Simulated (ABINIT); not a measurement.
# SiO2 (P3_221) in ABINIT: reference runs

How does SiO2 come out in PBE? The cell is run as given.

Everything below comes from runs of ABINIT 10.8.3 (patched build). Logs are shortened: lines on timing, memory, paths and dates and some standing lists are left out, and cuts for length are marked. The log counts tension as positive stress, the text compression.

**1. Starting point**

The structure is trigonal, space group P3_221 (No. 154). The conventional cell has a = 4.917 Å, b = 4.917 Å, c = 5.432 Å, α = 90.00°, β = 90.00°, γ = 120.00°. Around Si (site symmetry 2) lie 4 O at 1.61 to 1.62 Å. O (site symmetry 1) has 2 Si at 1.61 to 1.62 Å as nearest neighbours.

The cell comes from a database or a generator and needn't be the stable form of this composition.

**2. Single point, PBE**

File run.abi:

```
# Pseudopotentials
pp_dirpath "./"
pseudos "Si.GGA_PBE-JTH.xml, O.GGA_PBE-JTH.xml"

# Structure
acell 3*1.0 Angstrom
rprim
     4.9165578074     0.0000000000     0.0000000000
    -2.4582789037     4.2578639604     0.0000000000
     0.0000000000     0.0000000000     5.4316252501
ntypat 2
znucl 14 8
natom 9
typat 1 1 1 2 2 2 2 2 2
xred
     0.4687982300     0.0000000000     0.6666666667
     0.5312017700     0.5312017700     0.0000000000
     0.0000000000     0.4687982300     0.3333333333
     0.7314397900     0.1445383600     0.4521804000
     0.8554616400     0.5869014300     0.1188470667
     0.4130985700     0.2685602100     0.7855137333
     0.2685602100     0.4130985700     0.2144862667
     0.5869014300     0.8554616400     0.8811529333
     0.1445383600     0.7314397900     0.5478196000

# Plane-wave basis
ecut 23.0
pawecutdg 45.0
pawxcdev 0
pawovlp 30

# k points
kptopt 1
ngkpt 6 6 5
nshiftk 1
shiftk 0.0 0.0 0.0

# Exchange and correlation
ixc 11

# Bands and occupations
nband 30
occopt 3
tsmear 0.05 eV

# SCF cycle
nstep 100
tolvrs 1.0e-9

# Output
iomode 3
prtwf 0
prtden 0
prteig 0
prtebands 0
```

Potentials or basis: JTH PAW PBE v2.0.

The run is started by

```sh
abinit run.abi > log 2>&1
```

run.abo:

```text
.Version 10.8.3 of ABINIT
 Symmetries : space group P3_2 2 1 (#154); Bravais hP (primitive hexag.)
================================================================================
 Values of the parameters that define the memory need of the present run
     intxc =       0    ionmov =       0      iscf =      17    lmnmax =       8
     lnmax =       4     mgfft =      48  mpssoang =       2    mqgrid =    3100
     natom =       9  nloc_mem =       2    nspden =       1   nspinor =       1
    nsppol =       1      nsym =       6    n1xccc =       1    ntypat =       2
    occopt =       3   xclevel =       2
       mpw =        4074          nfft =       97200          nkpt =          27
 PAW method is used; the additional fine FFT grid is defined by:
   mgfftf=        64    nfftf =    230400
================================================================================
================================================================================

--------------------------------------------------------------------------------
------------- Echo of variables that govern the present computation ------------
--------------------------------------------------------------------------------
 -outvars: echo values of preprocessed input variables --------
            acell      1.8897261259E+00  1.8897261259E+00  1.8897261259E+00 Bohr
              amu      2.80855000E+01  1.59994000E+01
             ecut      2.30000000E+01 Hartree
              ixc          11
         kptrlatt        6    0    0      0    6    0      0    0    5
          kptrlen      5.13214207E+01
            natom           9
            nband          30
            ngfft          45      45      48
          ngfftdg          60      60      64
             nkpt          27
            nstep         100
             nsym           6
           ntypat           2
           occopt           3
        pawecutdg      4.50000000E+01 Hartree
          pawovlp      3.0000000000E+01
         pawxcdev           0
           prtden           0
        prtebands           0
           prteig           0
            prtwf           0
            rprim      4.9165578074E+00  0.0000000000E+00  0.0000000000E+00
                      -2.4582789037E+00  4.2578639604E+00  0.0000000000E+00
                       0.0000000000E+00  0.0000000000E+00  5.4316252501E+00
          spgroup         154
           tolvrs      1.00000000E-09
           tsmear      1.83746611E-03 Hartree
            typat      1  1  1  2  2  2  2  2  2
           useylm           1
           xangst      2.3048735978E+00  3.1514524030E-16  3.6210835001E+00
                       1.3058421048E+00  2.2617848722E+00  0.0000000000E+00
                      -1.1524367989E+00  1.9960790882E+00  1.8105417500E+00
                       3.2408504090E+00  6.1542467394E-01  2.4560744782E+00
                       2.7631592012E+00  2.4989464471E+00  6.4553272821E-01
                       1.3708271009E+00  1.1434928394E+00  4.2666162283E+00
                       3.0488029745E-01  1.7589175133E+00  1.1650090218E+00
                       7.8257150530E-01  3.6424392865E+00  4.7860925219E+00
                      -1.0874518028E+00  3.1143711210E+00  2.9755507719E+00
            xcart      4.3555798547E+00  5.9553819406E-16  6.8428560942E+00
                       2.4676839417E+00  4.2741539641E+00  0.0000000000E+00
                      -2.1777899273E+00  3.7720428024E+00  3.4214280471E+00
                       6.1243196881E+00  1.1629840849E+00  4.6413081087E+00
                       5.2216141325E+00  4.7223243883E+00  1.2198800616E+00
                       2.5904877868E+00  2.1608882933E+00  8.0627361558E+00
                       5.7614026337E-01  3.3238723782E+00  2.2015479855E+00
                       1.4788458190E+00  6.8832126817E+00  9.0444040796E+00
                      -2.0549860823E+00  5.8853084732E+00  5.6229760325E+00
             xred      4.6879823000E-01  7.4014868308E-17  6.6666666667E-01
                       5.3120177000E-01  5.3120177000E-01  0.0000000000E+00
                      -2.0884072966E-18  4.6879823000E-01  3.3333333333E-01
                       7.3143979000E-01  1.4453836000E-01  4.5218040000E-01
                       8.5546164000E-01  5.8690143000E-01  1.1884706667E-01
                       4.1309857000E-01  2.6856021000E-01  7.8551373333E-01
                       2.6856021000E-01  4.1309857000E-01  2.1448626667E-01
                       5.8690143000E-01  8.5546164000E-01  8.8115293333E-01
                       1.4453836000E-01  7.3143979000E-01  5.4781960000E-01
            znucl       14.00000    8.00000

================================================================================

 chkinp: Checking input parameters for consistency.

================================================================================
== DATASET  1 ==================================================================

--- !DatasetInfo
iteration_state: {dtset: 1, }
dimensions: {natom: 9, nkpt: 27, mband: 30, nsppol: 1, nspinor: 1, nspden: 1, mpw: 4074, }
cutoff_energies: {ecut:  23.0, pawecutdg:  45.0, }
electrons: {nelect:   4.80000000E+01, charge:   0.00000000E+00, occopt:   3.00000000E+00, tsmear:   1.83746611E-03, }
meta: {optdriver: 0, ionmov: 0, optcell: 0, iscf: 17, paral_kgb: 0, }
...

 Exchange-correlation functional for the present dataset will be:
  GGA: Perdew-Burke-Ernzerhof functional - ixc=11
  J.P.Perdew, K.Burke, M.Ernzerhof, PRL 77, 3865 (1996)

 Real(R)+Recip(G) space primitive vectors, cartesian coordinates (Bohr,Bohr^-1):
[... 141 lines left out ...]
    3       0.003325153804     -0.006650307608      0.000000000000
    4      -0.013954298106      0.021529467091      0.015587391348
    5      -0.007575168986     -0.013954298106      0.015587391348
    6       0.021529467091     -0.007575168986      0.015587391348
    7      -0.007575168986      0.021529467091     -0.015587391348
    8      -0.013954298106     -0.007575168986     -0.015587391348
    9       0.021529467091     -0.013954298106     -0.015587391348

 cartesian coordinates (angstrom) at end:
    1      2.30487359780180     0.00000000000000     3.62108350006667
    2      1.30584210479910     2.26178487218369     0.00000000000000
    3     -1.15243679890090     1.99607908821631     1.81054175003333
    4      3.24085040900412     0.61542467393932     2.45607447824032
    5      2.76315920115285     2.49894644710422     0.64553272820698
    6      1.37082710094303     1.14349283935646     4.26661622827365
    7      0.30488029745285     1.75891751329578     1.16500902182635
    8      0.78257150530412     3.64243928646068     4.78609252189302
    9     -1.08745180275697     3.11437112104355     2.97555077185968

 cartesian forces (hartree/bohr) at end:
    1      0.00071578355570    -0.00000000000000    -0.00000000000000
    2     -0.00035789177785    -0.00061988674285    -0.00000000000000
    3     -0.00035789177785     0.00061988674285    -0.00000000000000
    4      0.00150192407696    -0.00180859584483    -0.00151860481779
    5      0.00081532790833     0.00220500232761    -0.00151860481779
    6     -0.00231725198529    -0.00039640648278    -0.00151860481779
    7      0.00081532790833    -0.00220500232761     0.00151860481779
    8      0.00150192407696     0.00180859584483     0.00151860481779
    9     -0.00231725198529     0.00039640648278     0.00151860481779
 frms,max,avg= 1.3407401E-03 2.3172520E-03   0.000E+00  0.000E+00  0.000E+00 h/b

 cartesian forces (eV/Angstrom) at end:
    1      0.03680707032469    -0.00000000000000    -0.00000000000000
    2     -0.01840353516234    -0.03187585793993    -0.00000000000000
    3     -0.01840353516234     0.03187585793993    -0.00000000000000
    4      0.07723204128196    -0.09300173763339    -0.07808979946323
    5      0.04192584674595     0.11338577855274    -0.07808979946323
    6     -0.11915788802791    -0.02038404091935    -0.07808979946323
    7      0.04192584674595    -0.11338577855274     0.07808979946323
    8      0.07723204128196     0.09300173763339     0.07808979946323
    9     -0.11915788802791     0.02038404091935     0.07808979946323
 frms,max,avg= 6.8943630E-02 1.1915789E-01   0.000E+00  0.000E+00  0.000E+00 e/A
 length scales=  1.889726125908  1.889726125908  1.889726125908 bohr
              =  1.000000000000  1.000000000000  1.000000000000 angstroms
 Fermi (or HOMO) energy (hartree) =   0.19126   Average Vxc (hartree)=  -0.33709
 Eigenvalues (hartree) for nkpt=  27  k points:
 kpt#   1, nband= 30, wtk=  0.00556, kpt=  0.0000  0.0000  0.0000 (reduced coord)
  -0.67616   -0.62057   -0.62057   -0.59653   -0.59559   -0.59559   -0.26560   -0.26560
  -0.16148   -0.16045   -0.15376   -0.15376   -0.06959   -0.06958   -0.06061   -0.05237
  -0.01634   -0.01634   -0.01535    0.00062    0.00062    0.01232    0.02607    0.02607
   0.25511    0.37854    0.37854    0.39510    0.39510    0.43914
      occupation numbers for kpt#   1
   2.00000    2.00000    2.00000    2.00000    2.00000    2.00000    2.00000    2.00000
   2.00000    2.00000    2.00000    2.00000    2.00000    2.00000    2.00000    2.00000
   2.00000    2.00000    2.00000    2.00000    2.00000    2.00000    2.00000    2.00000
   0.00000    0.00000    0.00000    0.00000    0.00000    0.00000
 prteigrs : prtvol=0 or 1, do not print more k-points.

--- !EnergyTerms
iteration_state     : {dtset: 1, }
comment             : Components of total free energy in Hartree
kinetic             :  5.18378552602019E+01
hartree             :  3.90873084301410E+01
xc                  : -2.52861413131994E+01
Ewald energy        : -6.94597892578399E+01
psp_core            :  2.61156057438704E+00
local_psp           : -1.19960121762287E+02
PAW spherical_terms :  1.18481889946404E+01
internal            : -1.09321139073956E+02
'-kT*entropy'       :  3.75883816424686E-15
total_energy        : -1.09321139073956E+02
total_energy_eV     : -2.97477974019203E+03
...

--- !EnergyTermsDC
iteration_state     : {dtset: 1, }
comment             : '"Double-counting" decomposition of free energy'
band_energy         : -1.02218162454243E+01
Ewald energy        : -6.94597892578399E+01
psp_core            :  2.61156057438704E+00
xc_dc               : -3.57159291073596E+01
PAW spherical_terms :  3.46483868942871E+00
internal            : -1.09321135346808E+02
'-kT*entropy'       :  3.75883816424686E-15
total_energy_dc     : -1.09321135346808E+02
total_energy_dc_eV  : -2.97477963877116E+03
...

--- !EnergyTermsWithPAWCore
iteration_state     : {dtset: 1, }
comment             : 'Components of total free energy, including PAW core contributions'
Total energy        : -1.32214125296266E+03
Total energy DC     : -1.32214124923551E+03
Total energy (eV)   : -3.59772963061122E+04
Total energy DC (eV): -3.59772962046914E+04
...

 Cartesian components of stress tensor (hartree/bohr^3)
  sigma(1 1)= -1.24118140E-04  sigma(3 2)=  0.00000000E+00
  sigma(2 2)= -1.24118140E-04  sigma(3 1)=  0.00000000E+00
  sigma(3 3)= -1.17410445E-04  sigma(2 1)=  0.00000000E+00

-Cartesian components of stress tensor (GPa)         [Pressure=  3.5859E+00 GPa]
- sigma(1 1)= -3.65168176E+00  sigma(3 2)=  0.00000000E+00
- sigma(2 2)= -3.65168176E+00  sigma(3 1)=  0.00000000E+00
- sigma(3 3)= -3.45433456E+00  sigma(2 1)=  0.00000000E+00

== END DATASET(S) ==============================================================
================================================================================

 -outvars: echo values of variables after computation  --------
            acell      1.8897261259E+00  1.8897261259E+00  1.8897261259E+00 Bohr
           etotal     -1.0932113535E+02
            fcart      7.1578355570E-04 -1.5896188244E-19 -4.8165810174E-20
                      -3.5789177785E-04 -6.1988674285E-04 -4.8186763222E-20
                      -3.5789177785E-04  6.1988674285E-04 -4.8186763222E-20
                       1.5019240770E-03 -1.8085958448E-03 -1.5186048178E-03
                       8.1532790833E-04  2.2050023276E-03 -1.5186048178E-03
                      -2.3172519853E-03 -3.9640648278E-04 -1.5186048178E-03
                       8.1532790833E-04 -2.2050023276E-03  1.5186048178E-03
                       1.5019240770E-03  1.8085958448E-03  1.5186048178E-03
                      -2.3172519853E-03  3.9640648278E-04  1.5186048178E-03
            rprim      4.9165578074E+00  0.0000000000E+00  0.0000000000E+00
                      -2.4582789037E+00  4.2578639604E+00  0.0000000000E+00
                       0.0000000000E+00  0.0000000000E+00  5.4316252501E+00
           strten     -1.2411814026E-04 -1.2411814029E-04 -1.1741044516E-04
                       0.0000000000E+00  0.0000000000E+00  0.0000000000E+00
           xangst      2.3048735978E+00  3.1514524030E-16  3.6210835001E+00
                       1.3058421048E+00  2.2617848722E+00  0.0000000000E+00
                      -1.1524367989E+00  1.9960790882E+00  1.8105417500E+00
                       3.2408504090E+00  6.1542467394E-01  2.4560744782E+00
                       2.7631592012E+00  2.4989464471E+00  6.4553272821E-01
                       1.3708271009E+00  1.1434928394E+00  4.2666162283E+00
                       3.0488029745E-01  1.7589175133E+00  1.1650090218E+00
                       7.8257150530E-01  3.6424392865E+00  4.7860925219E+00
                      -1.0874518028E+00  3.1143711210E+00  2.9755507719E+00
             xred      4.6879823000E-01  7.4014868308E-17  6.6666666667E-01
                       5.3120177000E-01  5.3120177000E-01  0.0000000000E+00
                      -2.0884072966E-18  4.6879823000E-01  3.3333333333E-01
                       7.3143979000E-01  1.4453836000E-01  4.5218040000E-01
                       8.5546164000E-01  5.8690143000E-01  1.1884706667E-01
                       4.1309857000E-01  2.6856021000E-01  7.8551373333E-01
                       2.6856021000E-01  4.1309857000E-01  2.1448626667E-01
                       5.8690143000E-01  8.5546164000E-01  8.8115293333E-01
                       1.4453836000E-01  7.3143979000E-01  5.4781960000E-01
 Calculation completed.
```

It took 2.9 min on 1 thread of Intel Xeon Platinum 8488C (Sapphire Rapids), shared host; peak memory 0.23 GiB.

Results:

* Free energy: -2974.7796 eV
* Pressure: 3.6 GPa
* Largest force: 0.144 eV/Å
* Band gap on the k mesh: 5.93 eV, indirect (least direct gap 6.23 eV)

Forces on the atoms (eV/Å):
```
Si   0.037  0.000  0.000
Si  -0.018 -0.032  0.000
Si  -0.018  0.032  0.000
O    0.077 -0.093 -0.078
O    0.042  0.113 -0.078
O   -0.119 -0.020 -0.078
O    0.042 -0.113  0.078
O    0.077  0.093  0.078
O   -0.119  0.020  0.078
```

Stress tensor (GPa, compression positive):
```
3.65 0.00 0.00
0.00 3.65 0.00
0.00 0.00 3.45
```

Caveat: an odd mesh through Γ misses points on the zone boundary, where band edges often lie; the atomic spheres overlap. As with any semilocal functional, this PBE gap is likely too small.
